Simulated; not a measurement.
A (001) slab of Ta$_{2}$C (P-3m1 (No. 164)), 7 planes, outer planes C (top) and C (bottom), with 7 atoms (Ta4C3) in a surface cell of A = 8.442 Å², as cut from the bulk:

```xyz
7
Lattice="3.1223 0.0000 0.0000 -1.5611 2.7040 0.0000 0.0000 0.0000 24.9221" Properties=species:S:1:pos:R:3 pbc="T T T"
C     0.0000    0.0000    7.5000
Ta    0.0000    1.8026    8.7537
Ta    1.5611    0.9013   11.2074
C     0.0000    0.0000   12.4610
Ta    0.0000    1.8026   13.7147
Ta    1.5611    0.9013   16.1684
C     0.0000    0.0000   17.4221
```

These are results of DFT PBE, scalar-relativistic, plane waves, PAW, not measurements. Settings: cutoff 420 eV, Γ-centred mesh 12×12×1 on the computed 7-atom cell, Gaussian smearing of 0.10 eV; no spin polarisation. The cell repeats along c with a dipole correction in the vacuum.

The relaxed slab holds 2 formula units of Ta2C and 1 further C. Against those formula units in the bulk and the further C in its standard state it lies 5.282 eV higher. The formation energy of Ta2C from the standard states is -1.850 eV a formula unit (uncorrected, no zero-point or thermal terms).

Problem. Over what range can the chemical potential of C vary, and what is the surface energy at both ends?

Solution. In contact with the bulk, μ(C) + 2μ(Ta) is fixed. With Δμ counted from the standard states, Δμ(C) ≤ 0 keeps elemental C from forming, and Δμ(Ta) ≤ 0 requires Δμ(C) ≥ ΔH = -1.850 eV. Other compounds of C and Ta can narrow this range. Then γ, the mean of both faces, = [5.282 eV − 1.00·Δμ(C)]/(2A). At the C-rich end (Δμ = 0): 5.282/(2 × 8.442) × 16.02 = 5.01 J/m². At the C-poor end: (5.282 + 1.850)/(2 × 8.442) × 16.02 = 6.77 J/m².

Problem. How does its energy depend on growth conditions?

Solution. It carries an excess of C, so its energy falls by 0.95 J/m² for each eV that μ(C) rises: C-rich conditions lower it; whether it appears depends on the other terminations.

Time and hardware: 6 of the runs behind this needed 2.5 s to 3.7 min of wall time each (median 14 s), on one thread of various Arm Neoverse and Intel Xeon processors (where recorded). Among them: PBE single point (2 runs, 3 to 7 atoms), 3.5 to 22 s each; PBE cell relaxation (3 atoms), 67 s; PBE relaxation (7 atoms), 3.7 min. Launch command of the longest: `dft run input.yaml --threads 1 --pin off --max-ram 2560MiB --backend cpu --events-out ev --progress --plain --runs-dir out`. This isn't a like-for-like benchmark. Some hosts were shared with other jobs. The program was a development build.
